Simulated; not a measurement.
# Mg2H6Ru, space group Fm-3m: a relaxation of cell and ions

Program: the program's Python interface.

Run as a notebook:

**Cell 1**
```python
from collections import defaultdict

import dft as az
from ase.data import atomic_numbers
import numpy as np
import spglib

config = {
    "cutoff": 450,
    "k_spacing": 0.26,
    "occupations": "cold",
}
```

**Cell 2**
```python
def edges_and_angles(cell):
    cell = np.asarray(cell)
    a, b, c = np.linalg.norm(cell, axis=1)
    cosines = cell[1] @ cell[2] / (b * c), cell[0] @ cell[2] / (a * c), cell[0] @ cell[1] / (a * b)
    return (a, b, c, *np.degrees(np.arccos(cosines)))

structure = (
    az.Lattice.of((0.0, 3.2976, 3.2976), (3.2976, 0.0, 3.2976), (3.2976, 3.2976, 0.0))
    .atom("Mg", (0.75, 0.75, 0.75))
    .atom("Mg", (0.25, 0.25, 0.25))
    .atom("H", (0.747, 0.747, 0.253))
    .atom("H", (0.253, 0.747, 0.253))
    .atom("H", (0.747, 0.253, 0.253))
    .atom("H", (0.253, 0.253, 0.747))
    .atom("H", (0.747, 0.253, 0.747))
    .atom("H", (0.253, 0.747, 0.747))
    .atom("Ru", (0.0, 0.0, 0.0))
)
```

**Cell 3**
```python
[site.symbol for site in structure.resolved().sites]
```
Output:
```text
['Mg', 'Mg', 'H', 'H', 'H', 'H', 'H', 'H', 'Ru']
```

**Cell 4**
```python
# part of the cell is held
calculation = (
    structure.calculation()
    .basis(config["cutoff"])  # plane waves up to this kinetic energy
    .kpoints(spacing=config["k_spacing"])  # symmetry reduces this mesh to its irreducible points
    .occupations(config["occupations"])  # fractional filling near the Fermi level
    .relax(fix_cell=["c", "angles"])  # relax until the tolerances are met
    .density_of_states(energy_step=0.1, projected=True)  # states per eV and cell
)
steps = []
```

**Cell 5**
```python
def collect(event):
    if event["event"] == "relax_step":
        steps.append(event["data"])


result = calculation.session().plan().execute(on_event=collect)
summary = result.report
```
Output:
```text
DeckWarning: crystal.symmetry: narrowed to the stabiliser of the fixed cell quantities (relax.cell.fix) — unitary ops 48 → 4. The narrowing is safe, since a smaller group never makes results wrong: the run goes on under it, on as many k-points as the starting group would need, or more. Excluded: 44 operations that [...]
```

**Cell 6**
```python
{key: value for key, value in summary.items() if isinstance(value, (int, float)) and "ev" in key}
```
Output:
```text
{'gap_by_band_count_ev': 3.0367910171379418,
 'fermi_energy_ev': 8.218682564555229,
 'harris_foulkes_ev': -9824.500240701904,
 'scf_correction_max_component_ev_ang': 8.030309442456055e-06,
 'free_energy_ev': -9824.500240701956,
 'internal_energy_ev': -9824.500240701956,
 'lagrangian_ev': -9824.500240701956,
 'energy_sigma0_ev': -9824.500240701956,
 'lagrangian_sigma0_ev': -9824.500240701956,
 'lagrangian_above_aufbau_ev': -1.8033974442010266e-12,
 'entropy_ts_ev': -1.6524661641561942e-103,
 'loop_fermi_energy_ev': 8.21868256455155,
 'occupations_fermi_energy_ev': 8.218682564555229}
```

**Cell 7**
```python
summary["kpoints_frac"][:4]
```
Output:
```text
[[0.0, 0.0, 0.0], [0.0, 0.0, 0.14285714285714285], [0.0, 0.0, 0.2857142857142857],
 [0.0, 0.0, 0.42857142857142855]]
```

**Cell 8**
```python
type(result).__name__, type(summary).__name__
```
Output:
```text
('RunOutcome', 'dict')
```

**Cell 9**
```python
print("step   energy (eV)     max force (eV/A)   P (GPa)  SCF")
for s in steps:
    print(f"{s['step']:4d} {s['lagrangian_ev']:15.5f} {s['allowed_force_max_ev_ang']:12.4f} {s['pressure_gpa']:10.3f} {s['n_scf']:5d}")
```
Output:
```text
step   energy (eV)     max force (eV/A)   P (GPa)  SCF
   1     -9824.49056       0.1475      2.452     5
   2     -9824.49574       0.0252     -0.490     5
   3     -9824.49940       0.0113      0.320     4
   4     -9824.49942       0.0022      0.384     4
   5     -9824.50024       0.0022      0.390     4
```

**Cell 10**
```python
first, last = steps[0], steps[-1]
symbols = [site.symbol for site in result.lattice.sites]
print(f"energy gained {first['lagrangian_ev'] - last['lagrangian_ev']:.4f} eV in {len(steps) - 1} steps")
for label, vectors in (("before", first["cell_ang"]), ("after", result.lattice.cell_ang)):
    print(label, "a b c (A) {:.4f} {:.4f} {:.4f}  angles {:.2f} {:.2f} {:.2f}".format(*edges_and_angles(vectors)), f" V = {abs(np.linalg.det(vectors)):.3f} A^3")
print("final stress (GPa):", np.round(np.diag(summary["stress_gpa"]), 3) + 0.0)
```
Output:
```text
energy gained 0.0097 eV in 4 steps
before a b c (A) 4.6635 4.6635 4.6635  angles 60.00 60.00 60.00  V = 71.717 A^3
after a b c (A) 4.6990 4.6990 4.6635  angles 60.00 60.00 60.00  V = 72.813 A^3
final stress (GPa): [0.531 0.531 0.108]
```

**Cell 11**
```python
fractions = [site.position_frac for site in result.lattice.sites]
numbers = [atomic_numbers[s] for s in symbols]
for tolerance in (1e-3, 1e-2, 1e-1):
    print(f"space group at {tolerance} A:", spglib.get_spacegroup((result.lattice.cell_ang, fractions, numbers), symprec=tolerance))
```
Output:
```text
space group at 0.001 A: C2/m (12)
space group at 0.01 A: C2/m (12)
space group at 0.1 A: Fm-3m (225)
```

**Cell 12**
```python
moved = np.linalg.norm(np.array(last["positions_ang"]) - np.array(first["positions_ang"]), axis=1)
print("displacement by atom (A):", " ".join(f"{s}:{d:.3f}" for s, d in zip(symbols, moved)))
```
Output:
```text
displacement by atom (A): Mg:0.056 Mg:0.021 H:0.053 H:0.037 H:0.037 H:0.024 H:0.042 H:0.042 Ru:0.000
```

**Cell 13**
```python
for key in ("converged", "n_iterations", "n_electrons", "n_kpoints", "n_pw", "n_symmetry_ops", "free_energy_ev", "fermi_energy_ev"):
    print(f"{key:18s} {summary[key]}")
```
Output:
```text
converged          True
n_iterations       4
n_electrons        42.0
n_kpoints          100
n_pw               1579
n_symmetry_ops     4
free_energy_ev     -9824.500240701956
fermi_energy_ev    8.218682564555229
```

**Cell 14**
```python
dos = result.density_of_states()
energy = np.asarray(dos.energies_ev) - dos.fermi_ev
projected = result.projected_density_of_states()
by_shell = defaultdict(float)
for site in projected.sites:
    for shell in site.shells:
        for part in shell.curves:
            by_shell[f"{site.species} {'spdf'[shell.l]}"] += np.sum(part.g_bin_mean_per_ev, axis=0)
print("E - E_F  " + " ".join(f"{name:>7s}" for name in by_shell))
for e in np.arange(-5, 5 + 0.1, 1.0):
    print(f"{e:7.1f}  " + " ".join(f"{np.interp(e, energy, curve):7.3f}" for curve in by_shell.values()))
```
Output:
```text
E - E_F     Mg s    Mg p     H s    Ru s    Ru p    Ru d
   -5.0    0.251   0.000   1.131   0.054   0.014   0.659
   -4.0    0.187   0.000   1.121   0.064   0.017   0.276
   -3.0    0.090   0.000   1.508   0.024   0.021   0.523
   -2.0    0.040   0.000   0.569   0.013   0.007   2.140
   -1.0    0.000   0.000   0.000   0.000   0.000   0.000
    0.0    0.000   0.000   0.000   0.000   0.000   0.000
    1.0    0.000   0.000   0.000   0.000   0.000   0.000
    2.0    0.117   0.000   0.420   0.004   0.000   0.402
    3.0    0.079   0.000   0.076   0.001   0.000   0.045
    4.0    1.039   0.000   0.825   0.009   0.000   0.665
    5.0    1.410   0.000   0.991   0.051   0.001   0.442
```

Notes:
- Absolute energies stand on the zero of these potentials, so only differences at equal settings mean something. A total without «per atom» is that of the cell as typed.
- Along an axis with an odd division the mesh misses the point at one half; a gap read on a finite mesh is an upper bound on this functional's gap.
- Semilocal gaps usually lie well under measured ones.
- Part of the cell is held or a pressure is applied, so the end point needn't be the zero-pressure lattice.
- The zero of the levels is a convention of the potentials, so an absolute Fermi energy is no work function.
- Projections exist only for the shells that the potentials hold, some of them semicore, and samples at single energies can miss narrow peaks.
- Energies along a relaxation are free energies. Rows at an unchanged volume are solved on a plane-wave basis chosen afresh for that cell, so the energy jumps there and such rows are no steps of the walk.
- Edges and angles are those of the cell as typed, here a primitive one, not of the conventional cell.
- An opening on this mesh may only mean that it misses a point where bands touch.
- The crystal has a gap of about 3.04 eV on the mesh; bins of finite width blur the band edges.
- No functional is typed, so the default, PBE, holds.
- The structure comes from a database of computed cells and needn't be a stable or known phase.
- Levels are Kohn-Sham eigenvalues on this mesh, without spin-orbit coupling.
- Warnings are shown shortened and without file and line.
- The computed bands are complete only to about 5.9 eV above the Fermi level; beyond that the density of states is undercounted.
- The whole script took 40 s on 1 thread of Arm Neoverse V2, on a shared host, peak memory 0.56 GiB.

(A comment or docstring line of the script was reworded after the run, the code is as it ran; lines on the test bed's own set-up are left out of the output.)
